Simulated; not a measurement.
# TiZn3 (Pm-3m): settings compared

Aim: see how the results for TiZn3 move with the level of theory and the settings. Levels: revPBE, BLYP, r2SCAN. Tasks: relaxation of cell and atoms.

All numbers are computed with an electronic-structure code; they aren't measurements. Logs are shortened: lines on timing, memory, paths and dates and some standing lists are left out, and cuts for length are marked.

## (1) Starting point

It takes space group Pm-3m (No. 221, cubic). Conventional cell: a = 3.881 Å, b = 3.881 Å, c = 3.881 Å, α = 90.00°, β = 90.00°, γ = 90.00°. Zn (site symmetry 4/mmm) is surrounded by 8 Zn at 2.74 Å and 4 Ti at 2.74 Å. Around Ti (site symmetry m-3m) lie 12 Zn at 2.74 Å.

The cell comes from a database or a generator and needn't be the stable form of this composition.

## (2) Relaxation of cell and atoms, revPBE

The input, input.yaml:

```yaml
crystal:
  lattice:
    - [3.88083322, 0.0, 0.0]
    - [0.0, 3.88083322, 0.0]
    - [0.0, 0.0, 3.88083322]
  atoms:
    - { symbol: Zn, position: [0.5, 0.0, 0.5] }
    - { symbol: Zn, position: [0.5, 0.5, 0.0] }
    - { symbol: Zn, position: [0.0, 0.5, 0.5] }
    - { symbol: Ti, position: [0.0, 0.0, 0.0] }
hamiltonian:
  xc: revpbe
  pseudopotentials: { kind: paw }
kpoints:
  mp_grid: { grid: [7, 7, 7] }
scf:
  occupations: { method: fermi_dirac, width: 0.05 }
output:
  forces: true
  stress: true
  eigenvalues: true
  write_density: true
  write_potential: true
  elf: true
  volumetric_format: npy
relax:
  f_tol: 0.01
  max_steps: 40
  cell: { stress_tol: 0.05 }
```

Potentials or basis: built-in PAW.

Launch:

```bash
$ dft run input.yaml --threads 2 --pin off --max-ram 5632MiB --backend cpu --events-out ev --progress --plain --runs-dir out
```

Log:

```text
Warning: RAYON_NUM_THREADS=2 ignored (pool sized by the plan → 2); use --threads N
Engine: dft, aarch64-unknown-linux-gnu
Pseudopotentials: kind: paw
Pseudopotential: Zn, paw, valence charge 12, recommended cutoff 420 eV (normal), Zn.paw
Pseudopotential: Ti, paw, valence charge 12, recommended cutoff 420 eV (normal), Ti.paw
Functional definition: revPBE
  parameter kappa = 1.245
  parameter beta = 0.06672455060314922
  exchange = pbe_x(kappa = kappa, mu = beta*pi^2/3)
  correlation = pbe_c(beta = beta)
Crystal: 4 atoms, lattice volume = 58.449 Å³
Basis set: ecut = 420 eV, 1189 PW (Γ), exchange–correlation on 54×54×54 points (8 copies of the dense FFT grid, shifted against one another)
Bands: 29, of which v1, the nominal top of the filled ones, is band 24 counted from 1 (23 counted from 0)
Symmetry: 48 space group operations
Space group: Pm-3m (ITA 221), of the structure as read, at distance tolerance 3.9e-5 Å
k-points: 20 of 343
Non-local potential: Zn, projectors of the file, l = 0: 2, l = 1: 2, l = 2: 3, l = 3: 1
Non-local potential: Ti, projectors of the file, l = 0: 3, l = 1: 2, l = 2: 3, l = 3: 1
PAW form: soft (Blöchl's): semilocal exchange-correlation on the pseudo side does not see the compensation charge
PAW frozen core: Zn, regenerated for the run's functional, and the local potential with it (the file was generated under x = pbe(κ = 0.804, μ = 0.2195149727645171), c = pbe(β = 0.06672455060314922))
PAW frozen core: Ti, regenerated for the run's functional, and the local potential with it (the file was generated under x = pbe(κ = 0.804, μ = 0.2195149727645171), c = pbe(β = 0.06672455060314922))
PAW one-centre angular grid: Zn, 590 points (default); XC on 64 Gauss nodes
PAW one-centre angular grid: Ti, 590 points (default); XC on 64 Gauss nodes
Initial density: superposition of atomic densities (neutral atoms: chi_scale 0, normalization atom), corrected by the library's trained network
Initial wavefunctions: pseudopotential atomic-orbital guess
Functional: x = revpbe(κ = 1.245, μ = 0.2195149727645171), c = pbe(β = 0.06672455060314922)
SCF iter   1: F=—  HF=-12472.149127 eV  |F-HF|=—  |Δ(HF+E_count)|=         —  Δρ=6.71e-3  dr2=4.74e-2  ethr=1.77e-3  ⟨swp⟩=6.0  Hψ=2576  notcnv=0
preconditioner: auto → Kerker (q_TF=auto, 2.640 Å⁻¹)  [metal: Δε(μ)=0.016 eV  Ē_g=8.374 eV  σ=0.050 eV  W_gap=0.08  n_scr=18 (ndim 8)  ℏωp=30.7 eV  f_vac=0.000  D(μ)=3.70/eV (n_scr^D=32)]
SCF iter   2: F=—  HF=-12472.143683 eV  |F-HF|=—  |Δ(HF+E_count)|=   5.44e-3  Δρ=3.18e-3  dr2=1.25e-2  ethr=9.88e-5  ⟨swp⟩=2.0  Hψ=829  notcnv=0  defer=1
SCF iter   3: F=—  HF=-12472.142259 eV  |F-HF|=—  |Δ(HF+E_count)|=   1.42e-3  Δρ=1.88e-3  dr2=2.79e-3  ethr=2.61e-5  ⟨swp⟩=2.0  Hψ=942  notcnv=0  defer=1
SCF iter   4: F=—  HF=-12472.141662 eV  |F-HF|=—  |Δ(HF+E_count)|=   5.97e-4  Δρ=4.57e-4  dr2=1.13e-4  ethr=5.82e-6  ⟨swp⟩=2.0  Hψ=942  notcnv=0  defer=1
SCF iter   5: F=—  HF=-12472.141655 eV  |F-HF|=—  |Δ(HF+E_count)|=   7.63e-6  Δρ=1.24e-4  dr2=1.34e-5  ethr=2.36e-7  ⟨swp⟩=2.0  Hψ=1061  notcnv=0  defer=1
SCF iter   6: F=—  HF=-12472.141616 eV  |F-HF|=—  |Δ(HF+E_count)|=   3.86e-5  Δρ=3.71e-5  dr2=9.59e-7  ethr=2.80e-8  ⟨swp⟩=2.0  Hψ=976  notcnv=0  defer=1
SCF iter   7: F=-12472.141616 eV  HF=-12472.141616 eV  |F-HF|=2.61e-8  |Δ(HF+E_count)|=   1.12e-7  Δρ=8.24e-6  dr2=4.47e-8  ethr=2.08e-10  ⟨swp⟩=6.8  Hψ=4135  notcnv=0
SCF 1 converged in 7 iterations: F = -12472.141616 eV  dr2 = 4.47e-8
relax step   1: F+E_penalty+E_count = -12472.14161592 eV  Δ(F+E_penalty+E_count) = +0.000e0 eV  max|allowed force component| = 3.144e-29 eV/Å  Δτ_max = 0.0000 Å  P = +5.944 GPa  Ω = 58.449 Å³  (7 SCF iters, dr2 threshold 1.00e-7 eV, accepted)
Crystal: 4 atoms, lattice volume = 61.700 Å³
Basis set: ecut = 420 eV, 1213 PW (Γ), exchange–correlation on 54×54×54 points (8 copies of the dense FFT grid, shifted against one another)
Initial density: handed on by an earlier stage of this run
Initial wavefunctions: those handed on with the density
iter 1 solved again at ethr=1.15e-4 eV; its pass at ethr=3.10e-3 eV (dr2=5.51e-2 eV) is discarded
SCF iter   1: F=—  HF=-12472.211774 eV  |F-HF|=—  |Δ(HF+E_count)|=         —  Δρ=8.51e-3  dr2=5.63e-2  ethr=1.15e-4  ⟨swp⟩=1.0  Hψ=2931  notcnv=0
preconditioner: auto → Kerker (q_TF=auto, 2.616 Å⁻¹)  [metal: Δε(μ)=0.017 eV  Ē_g=8.185 eV  σ=0.050 eV  W_gap=0.08  n_scr=18 (ndim 8)  ℏωp=29.9 eV  f_vac=0.000  D(μ)=3.82/eV (n_scr^D=32)]
SCF iter   2: F=—  HF=-12472.202957 eV  |F-HF|=—  |Δ(HF+E_count)|=   8.82e-3  Δρ=2.29e-3  dr2=8.72e-3  ethr=1.15e-4  ⟨swp⟩=2.0  Hψ=1067  notcnv=0
SCF iter   3: F=—  HF=-12472.200366 eV  |F-HF|=—  |Δ(HF+E_count)|=   2.59e-3  Δρ=2.03e-3  dr2=4.62e-3  ethr=1.82e-5  ⟨swp⟩=2.0  Hψ=898  notcnv=0
SCF iter   4: F=—  HF=-12472.199198 eV  |F-HF|=—  |Δ(HF+E_count)|=   1.17e-3  Δρ=5.87e-4  dr2=1.77e-4  ethr=9.63e-6  ⟨swp⟩=2.1  Hψ=956  notcnv=0
SCF iter   5: F=—  HF=-12472.199276 eV  |F-HF|=—  |Δ(HF+E_count)|=   7.84e-5  Δρ=1.61e-4  dr2=2.88e-5  ethr=3.70e-7  ⟨swp⟩=2.0  Hψ=1173  notcnv=0
SCF iter   6: F=—  HF=-12472.199270 eV  |F-HF|=—  |Δ(HF+E_count)|=   6.12e-6  Δρ=4.34e-5  dr2=1.25e-6  ethr=6.00e-8  ⟨swp⟩=2.0  Hψ=969  notcnv=0
SCF iter   7: F=-12472.199270 eV  HF=-12472.199270 eV  |F-HF|=1.02e-7  |Δ(HF+E_count)|=   9.03e-8  Δρ=1.13e-5  dr2=1.51e-7  ethr=8.33e-10  ⟨swp⟩=10.2  Hψ=5115  notcnv=0
SCF 2 converged in 7 iterations: F = -12472.199270 eV  dr2 = 1.51e-7
  Residual-converged pass: ⟨swp⟩=1.1  Hψ=664  notcnv=0  max |occ|·‖R‖ = 7.0e-9 eV (tolerance 1.0e-8 eV)  dr2=1.51e-7  dr2_onsite=5.99e-8  max |Δocc| = 3.8e-12
relax step   2: F+E_penalty+E_count = -12472.19927012 eV  Δ(F+E_penalty+E_count) = -5.765e-2 eV  max|allowed force component| = 4.375e-29 eV/Å  Δτ_max = 0.0000 Å  P = +0.227 GPa  Ω = 61.700 Å³  energy of the carried Pulay correction = -2.087e-3 eV  (7 SCF iters, dr2 threshold 4.00e-7 eV, accepted)
Crystal: 4 atoms, lattice volume = 61.836 Å³
iter 1 solved again at ethr=2.16e-7 eV; its pass at ethr=3.10e-3 eV (dr2=1.04e-4 eV) is discarded
SCF iter   1: F=—  HF=-12472.199279 eV  |F-HF|=—  |Δ(HF+E_count)|=         —  Δρ=3.25e-4  dr2=8.31e-5  ethr=2.16e-7  ⟨swp⟩=2.0  Hψ=2719  notcnv=0
preconditioner: auto → Kerker (q_TF=auto, 2.616 Å⁻¹)  [metal: Δε(μ)=0.026 eV  Ē_g=8.022 eV  σ=0.050 eV  W_gap=0.13  n_scr=18 (ndim 8)  ℏωp=29.9 eV  f_vac=0.000  D(μ)=3.82/eV (n_scr^D=32)]
SCF iter   2: F=—  HF=-12472.199296 eV  |F-HF|=—  |Δ(HF+E_count)|=   1.75e-5  Δρ=9.60e-5  dr2=1.52e-5  ethr=1.73e-7  ⟨swp⟩=2.5  Hψ=956  notcnv=0
SCF iter   3: F=—  HF=-12472.199292 eV  |F-HF|=—  |Δ(HF+E_count)|=   3.98e-6  Δρ=7.61e-5  dr2=6.33e-6  ethr=3.16e-8  ⟨swp⟩=2.0  Hψ=881  notcnv=0
SCF iter   4: F=—  HF=-12472.199291 eV  |F-HF|=—  |Δ(HF+E_count)|=   1.54e-6  Δρ=2.52e-5  dr2=3.37e-7  ethr=1.32e-8  ⟨swp⟩=2.0  Hψ=945  notcnv=0
iter 5 did not close the SCF: its close was put off for the readings that it lacked (scf_convergence_deferred on its scf_iter line)
SCF iter   5: F=-12472.199291 eV  HF=-12472.199291 eV  |F-HF|=3.02e-8  |Δ(HF+E_count)|=   5.20e-8  Δρ=5.40e-6  dr2=4.81e-8  ethr=7.01e-10  ⟨swp⟩=2.0  Hψ=992  notcnv=0
SCF iter   6: F=-12472.199291 eV  HF=-12472.199291 eV  |F-HF|=4.67e-10  |Δ(HF+E_count)|=   1.06e-8  Δρ=1.65e-6  dr2=1.10e-9  ethr=1.00e-10  ⟨swp⟩=5.8  Hψ=3836  notcnv=0
SCF 3 converged in 6 iterations: F = -12472.199291 eV  dr2 = 1.10e-9
relax step   3: F+E_penalty+E_count = -12472.19929082 eV  Δ(F+E_penalty+E_count) = -2.070e-5 eV  max|allowed force component| = 1.778e-29 eV/Å  Δτ_max = 0.0000 Å  P = +0.022 GPa  Ω = 61.836 Å³  energy of the carried Pulay correction = -2.172e-3 eV  (6 SCF iters, dr2 threshold 1.29e-7 eV, accepted)
Initial wavefunctions: pseudopotential atomic-orbital guess (no wavefunctions were taken with the density)
iter 1 solved again at ethr=7.55e-8 eV; its pass at ethr=3.10e-3 eV (dr2=3.62e-5 eV) is discarded
SCF iter   1: F=—  HF=-12472.200066 eV  |F-HF|=—  |Δ(HF+E_count)|=         —  Δρ=7.51e-4  dr2=8.81e-6  ethr=7.55e-8  ⟨swp⟩=2.1  Hψ=3776  notcnv=0
preconditioner: auto → Kerker (q_TF=auto, 2.616 Å⁻¹)  [metal: Δε(μ)=0.026 eV  Ē_g=8.016 eV  σ=0.050 eV  W_gap=0.13  n_scr=18 (ndim 8)  ℏωp=29.9 eV  f_vac=0.000  D(μ)=3.82/eV (n_scr^D=32)]
SCF iter   2: F=—  HF=-12472.201195 eV  |F-HF|=—  |Δ(HF+E_count)|=   1.13e-3  Δρ=4.06e-4  dr2=8.92e-6  ethr=1.84e-8  ⟨swp⟩=2.0  Hψ=955  notcnv=0
SCF iter   3: F=—  HF=-12472.201505 eV  |F-HF|=—  |Δ(HF+E_count)|=   3.10e-4  Δρ=1.45e-4  dr2=7.33e-7  ethr=1.84e-8  ⟨swp⟩=3.0  Hψ=1012  notcnv=0
SCF iter   4: F=—  HF=-12472.201560 eV  |F-HF|=—  |Δ(HF+E_count)|=   5.46e-5  Δρ=9.89e-6  dr2=2.20e-8  ethr=1.53e-9  ⟨swp⟩=2.0  Hψ=933  notcnv=0
SCF iter   5: F=—  HF=-12472.201560 eV  |F-HF|=—  |Δ(HF+E_count)|=   1.90e-7  Δρ=2.78e-6  dr2=1.73e-9  ethr=4.58e-11  ⟨swp⟩=2.0  Hψ=972  notcnv=0
SCF iter   6: F=—  HF=-12472.201560 eV  |F-HF|=—  |Δ(HF+E_count)|=   7.19e-9  Δρ=4.65e-7  dr2=1.29e-10  ethr=3.60e-12  ⟨swp⟩=2.0  Hψ=908  notcnv=0
SCF iter   7: F=-12472.201560 eV  HF=-12472.201560 eV  |F-HF|=1.46e-11  |Δ(HF+E_count)|=  2.26e-10  Δρ=1.46e-7  dr2=3.09e-11  ethr=1.00e-12  ⟨swp⟩=5.2  Hψ=2629  notcnv=0
SCF 4 converged in 7 iterations: F = -12472.201560 eV  dr2 = 3.09e-11
relax step   4: F+E_penalty+E_count = -12472.20156006 eV  Δ(F+E_penalty+E_count) = -2.269e-3 eV  max|allowed force component| = 6.114e-30 eV/Å  Δτ_max = 0.0000 Å  P = +0.033 GPa  Ω = 61.836 Å³  stress off target by 3.34e-2 GPa  SCF on the basis re-selected at this cell (its energy is not comparable with the rows above)  (7 SCF iters)
basis re-selected at this cell: Δ(F+E_penalty+E_count) = -2.269e-3 eV, ΔP = +0.011 GPa vs the last step (what re-selecting the basis moved, of the pressure what is left beyond the Pulay correction that the steps carried, after the strain that the cell walked since its last selection, with what the two solves' SCF thresholds leave and, on support functions, any second-order correction that the steps lacked; it is no measure of the basis error at this ecutwfc). This SCF's stress stands 3.34e-2 GPa from its target on what of the cell is left free (relax.cell.stress_tol is 5.00e-2 GPa) and its largest allowed force component is 6.11e-30 eV/Å (relax.f_tol is 1.00e-2 eV/Å): within both
SCF converged after 7 iterations
Free energy (F): -12472.201560 eV
Harris-Foulkes:  -12472.201560 eV  (|F-HF|=1.46e-11)
Internal energy: -12472.171560 eV  (E = F + TS)
E sigma→0 (E₀):  -12472.186560 eV
Entropy (-TS):   -0.030000 eV (-7.500 meV/atom)
Fermi energy:    11.580323 eV
--- Per-component energies (eV) ---
  E_band       = 8.754879
  E_kinetic    = 664.451506
  E_local      = -5364.628205  (includes V_loc(G=0)·N_el)
  E_nonlocal   = 1835.546852
  E_hartree    = 2245.654828
  E_xc         = -512.389754
  E_vxc        = -279.888312  (∫ρ·V_xc dr)
  E_paw        = -6532.321929  (= ΣΔE_a)
  E_vpaw       = -1338.035798  (= ΣTr[D̂ρ^β])
  E_aug_tail   = -0.000905  (compensation charges beyond the density's cutoff)
  E_ewald      = -4808.275447
  E_core_change = -0.208507  (= ΣΔE_core)
  E_smearing   = -0.030000  (= −TS)
  E_closure    = -0.000000  (closes the sum)
  Σ components = -12472.201560   (vs F -12472.201560, Δ=0.00e0)
--- Forces (eV/Å), atoms counted from 1 ---
  atom   1  Zn    -0.00000000     0.00000000     0.00000000
  atom   2  Zn     0.00000000    -0.00000000     0.00000000
  atom   3  Zn     0.00000000    -0.00000000    -0.00000000
  atom   4  Ti     0.00000000    -0.00000000     0.00000000
  max |Σ_I F_I| component: 1.97e-29 eV/Å
--- Stress (GPa, compression-positive) ---
        0.033379       0.000000       0.000000
        0.000000       0.033379      -0.000000
        0.000000      -0.000000       0.033379
  P = ⅓ Tr σ = 0.0334 GPa (0.334 kbar)
--- Band table (eV; the first three rows and the last of 20) ---
  k-point 0: bands = ["-45.3483", "-21.5625", "-21.5625", "-21.5625", "2.4737", "4.0141", "4.1610", "4.1610", "4.1610", "4.2166", "4.2166", "4.8114", "4.8114", "4.8114", "5.0551", "5.0551", "5.2516", "5.3128", "5.3128", "5.3128", "10.8245", "10.8245", "11.8012", "11.8012", "11.8012", "13.0139", "13.0139", "13.0139", "16.7516"]
  k-point 1: bands = ["-45.3482", "-21.5658", "-21.5623", "-21.5623", "2.6783", "4.0599", "4.1819", "4.2000", "4.2000", "4.2420", "4.2733", "4.7924", "4.8166", "4.8166", "5.0253", "5.0565", "5.2237", "5.2395", "5.2395", "5.3128", "9.6189", "10.8810", "11.6442", "11.6442", "12.2541", "13.0121", "13.3484", "13.3484", "16.4124"]
  k-point 2: bands = ["-45.3479", "-21.5733", "-21.5620", "-21.5620", "3.2561", "4.1803", "4.2345", "4.3132", "4.3132", "4.3138", "4.4194", "4.7441", "4.8188", "4.8188", "4.9566", "5.0542", "5.0624", "5.0624", "5.1490", "5.3129", "7.7840", "11.0300", "11.3796", "11.3796", "12.7166", "13.0082", "14.1715", "14.1715", "15.6461"]
  k-point 19: bands = ["-45.3464", "-21.5751", "-21.5749", "-21.5749", "4.0844", "4.1310", "4.1310", "4.1749", "4.5953", "4.5953", "4.6308", "4.7820", "4.8338", "4.8338", "4.9140", "4.9140", "5.1984", "5.1984", "5.2539", "7.8231", "9.0802", "9.0802", "9.6962", "10.3727", "10.3727", "10.8411", "13.4447", "13.4447", "15.3350"]
--- Relaxed structure (3 steps of the walk, 3 accepted, 1 SCFs on fresh bases) ---
  F+E_penalty+E_count = -12472.20156006 eV   max|allowed force component| = 6.114e-30 eV/Å   (the final SCF, on the basis selected at the relaxed cell)
  cell:  # Å, volume = 61.8363 Å³
    - [3.954405706833693, -3.851789189199238e-34, 2.5679065925163143e-34]
    - [-3.851789189199238e-34, 3.954405706833693, 0.0]
    - [-5.135813185032629e-34, 0.0, 3.954405706833693]
  atoms:
    - { symbol: Zn, position: [0.5, 1.4215985348901694e-36, 0.5] }
    - { symbol: Zn, position: [0.5, 0.5, 3.877086913445199e-37] }
    - { symbol: Zn, position: [-6.07410283105994e-36, 0.5, 0.5] }
    - { symbol: Ti, position: [1.9773143258567962e-35, -4.781740526591075e-36, 9.046536131372063e-37] }
```

It took 4.8 s on 2 threads of Arm Neoverse V2, shared host; peak memory 0.37 GiB.

What came out:

| Quantity | Value |
| --- | --- |
| Free energy | -12472.2016 eV |
| Relaxed volume | 15.46 Å³/atom |
| Relaxed cell | a = 3.954 Å, b = 3.954 Å, c = 3.954 Å, α = 90.00°, β = 90.00°, γ = 90.00° |
| Space group after relaxing (to 0.05 Å) | Pm-3m (No. 221) |
| Energy gained by relaxing | 15.0 meV/atom |
| Ionic steps | 4 |
| Pressure after relaxing | 0.0 GPa |
| Band gap on the k mesh | none (metal or under the smearing width) |

The path:
| step | energy change (eV) | largest force (eV/Å) | volume (Å³) |
| --- | --- | --- | --- |
| 1 | 0.0000 | 0.0000 | 58.45 |
| 2 | -0.0577 | 0.0000 | 61.70 |
| 3 | -0.0577 | 0.0000 | 61.84 |
| 4 | -0.0599 | 0.0000 | 61.84 |

Final structure:
```yaml
crystal:
  lattice:
    - [3.95441, 0.00000, 0.00000]
    - [0.00000, 3.95441, 0.00000]
    - [0.00000, 0.00000, 3.95441]
  atoms:
    - { symbol: Zn, position: [0.50000, 0.00000, 0.50000] }
    - { symbol: Zn, position: [0.50000, 0.50000, 0.00000] }
    - { symbol: Zn, position: [0.00000, 0.50000, 0.50000] }
    - { symbol: Ti, position: [0.00000, 0.00000, 0.00000] }
```

Caveat: the plane-wave basis is chosen anew once the cell has moved, so the energies of steps on either side of that aren't comparable; the PAW data sets come from PBE, with cores solved anew for the run's functional, which leaves a small shift of forces and pressure.

## (3) Relaxation of cell and atoms, BLYP

Edit input.yaml of step 2 so:

```diff
@@ -11,3 +11,3 @@
 hamiltonian:
-  xc: revpbe
+  xc: blyp
   pseudopotentials: { kind: paw }
```

Potentials or basis: built-in PAW.

Launch:

```bash
$ dft run input.yaml --threads 2 --pin off --max-ram 5632MiB --backend cpu --events-out ev --progress --plain --runs-dir out
```

Run time: 8.4 s. Hardware: 2 threads of Arm Neoverse V2, shared host; peak memory 0.37 GiB.

It converged, with:

- Free energy: -12491.9028 eV
- Relaxed volume: 15.91 Å³/atom
- Relaxed cell: a = 3.993 Å, b = 3.993 Å, c = 3.993 Å, α = 90.00°, β = 90.00°, γ = 90.00°
- Space group after relaxing (to 0.05 Å): Pm-3m (No. 221)
- Energy gained by relaxing: 32.5 meV/atom
- Ionic steps: 7
- Pressure after relaxing: 0.0 GPa
- Band gap on the k mesh: none (metal or under the smearing width)

The path:
| step | energy change (eV) | largest force (eV/Å) | volume (Å³) |
| --- | --- | --- | --- |
| 1 | 0.0000 | 0.0000 | 58.45 |
| 2 | -0.1266 | 0.0000 | 63.25 |
| 3 | -0.1270 | 0.0000 | 63.55 |
| 4 | -0.1270 | 0.0000 | 63.60 |
| 5 | -0.1300 | 0.0000 | 63.60 |
| 6 | -0.1300 | 0.0000 | 63.64 |
| 7 | -0.1300 | 0.0000 | 63.64 |

Final structure:
```yaml
crystal:
  lattice:
    - [3.99257, 0.00000, 0.00000]
    - [0.00000, 3.99257, 0.00000]
    - [0.00000, 0.00000, 3.99257]
  atoms:
    - { symbol: Zn, position: [0.50000, 0.00000, 0.50000] }
    - { symbol: Zn, position: [0.50000, 0.50000, 0.00000] }
    - { symbol: Zn, position: [0.00000, 0.50000, 0.50000] }
    - { symbol: Ti, position: [0.00000, 0.00000, 0.00000] }
```

Levels at points of the mesh, in eV from the Fermi level:
| k point | band 20 | band 21 | band 22 | band 23 | band 24 | band 25 | band 26 | band 27 | band 28 | band 29 |
| --- | --- | --- | --- | --- | --- | --- | --- | --- | --- | --- |
| (0.00, 0.00, 0.00) | -6.46 | -0.82 | -0.82 | 0.30 | 0.30 | 0.30 | 1.32 | 1.32 | 1.32 | 4.68 |

Caveat: the plane-wave basis is chosen anew once the cell has moved, so the energies of steps on either side of that aren't comparable; the PAW data sets come from PBE, with cores solved anew for the run's functional, which leaves a small shift of forces and pressure.

## (4) Relaxation of cell and atoms, r2SCAN

Edit input.yaml of step 3 so:

```diff
@@ -11,3 +11,3 @@
 hamiltonian:
-  xc: blyp
+  xc: r2scan
   pseudopotentials: { kind: paw }
```

Launch:

```bash
$ dft run input.yaml --threads 2 --pin off --max-ram 5632MiB --backend cpu --events-out ev --progress --plain --runs-dir out
```

Run time: 8.8 s. Hardware: 2 threads of Arm Neoverse V2, shared host; peak memory 0.49 GiB.

The run converged. Its results:

| Property | Result |
| --- | --- |
| Free energy | -12482.2804 eV |
| Relaxed volume | 14.58 Å³/atom |
| Relaxed cell | a = 3.878 Å, b = 3.878 Å, c = 3.878 Å, α = 90.00°, β = 90.00°, γ = 90.00° |
| Space group after relaxing (to 0.05 Å) | Pm-3m (No. 221) |
| Energy gained by relaxing | 0.0 meV/atom |
| Ionic steps | 3 |
| Pressure after relaxing | 0.0 GPa |
| Band gap on the k mesh | none (metal or under the smearing width) |

Final structure:
```
Zn Ti
1.0
     3.87835    0.00000    0.00000
     0.00000    3.87835    0.00000
     0.00000    0.00000    3.87835
Zn Ti
3 1
Direct
  0.50000 0.00000 0.50000
  0.50000 0.50000 0.00000
  0.00000 0.50000 0.50000
  0.00000 0.00000 0.00000
```

Levels at points of the mesh, in eV from the Fermi level:
```
           k point  band 21  band 22  band 23  band 24  band 25  band 26  band 27  band 28
(0.00, 0.00, 0.00)    -0.71    -0.71     0.15     0.15     0.15     1.66     1.66     1.66
```

Caveat: the plane-wave basis is chosen anew once the cell has moved, so the energies of steps on either side of that aren't comparable; the PAW data sets come from PBE, with cores solved anew for the run's functional, which leaves a small shift of forces and pressure.

## (5) Overview

| level | cutoff (eV) | gap on the mesh (eV) | pressure (GPa) | relaxed volume (Å³/atom) |
| --- | --- | --- | --- | --- |
| revPBE | 420 | none | 0.0 | 15.46 |
| BLYP | 420 | none | 0.0 | 15.91 |
| r2SCAN | 500 | none | 0.0 | 14.58 |

Alike in all rows: task relaxation of cell and atoms; potentials or basis built-in PAW; no spin polarisation; cell relaxed; k mesh 7 × 7 × 7; smearing fermi-dirac 0.05 eV.

Caveats: the plane-wave basis is chosen anew once the cell has moved, so the energies of steps on either side of that aren't comparable; the PAW data sets come from PBE, with cores solved anew for the run's functional, which leaves a small shift of forces and pressure.

Absolute energies hang on the potentials; compare differences alone.
